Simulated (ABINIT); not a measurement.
HfTe2:

```xyz
3
Lattice="3.9924 0.0000 0.0000 -1.9962 3.4575 0.0000 0.0000 0.0000 7.0324" Properties=species:S:1:pos:R:3 pbc="T T T"
Hf    0.0000    0.0000    0.0000
Te    1.9962    1.1525    5.2933
Te    0.0000    2.3050    1.7391
```

The cell is a database's computed one.

| Quantity | Value |
| --- | --- |
| Program | ABINIT 10.8.3 (patched build) |
| Task | relaxation of cell and atoms |
| Functional | PBEsol |
| Potentials or basis | JTH PAW PBE v2.0 |
| Cutoff | 517 eV |
| k mesh | 6 × 6 × 3 |
| Occupations | fermi-dirac, width 0.05 eV |
| Spin | no spin polarisation |

At the start: pressure -2.0 GPa; volume 32.36 Å³/atom.

Q: How do energy, volume and symmetry change on relaxing?

A: Over 13 steps the energy falls by 22.1 meV/atom and the volume is 28.97 Å³/atom (-10.5 %); space group P-3m1 (No. 164, to 0.05 Å).

Step by step:
```csv
step,energy change (eV),largest force (eV/Å),pressure (GPa),volume (Å³)
1,0.0000,0.0060,-2.01,97.07
2,-0.0081,0.0604,-1.66,96.48
3,-0.0301,0.3389,0.34,93.19
4,-0.0328,0.3143,0.32,93.02
5,-0.0441,0.0417,-0.14,91.91
6,-0.0445,0.0526,-0.14,91.94
7,-0.0468,0.0975,-0.13,91.83
8,-0.0512,0.1463,-0.10,91.07
9,-0.0588,0.1874,0.04,88.76
10,-0.0625,0.1249,0.14,87.30
11,-0.0663,0.0030,-0.05,86.94
12,-0.0664,0.0011,-0.01,86.93
13,-0.0664,0.0001,0.00,86.92
```

Final structure:
```
Hf Te
1.0
     3.88783    0.00000    0.00000
    -1.94391    3.36696    0.00000
     0.00000    0.00000    6.63996
Hf Te
1 2
Direct
  0.00000 0.00000 0.00000
  0.66667 0.33333 0.73244
  0.33333 0.66667 0.26756
```

Caveat: the PAW data sets were made with another functional, which shifts forces and pressure a little; this functional lacks dispersion, which binds the layers, so the pressure and a relaxed spacing across them are unreliable.

The PBEsol cell relaxation behind this (3 atoms in its input) took 9 min of wall time on one thread of Intel Xeon at 2.7 GHz. Launch command: `abinit run.abi > log 2>&1`. The host was shared, so the time is rough.
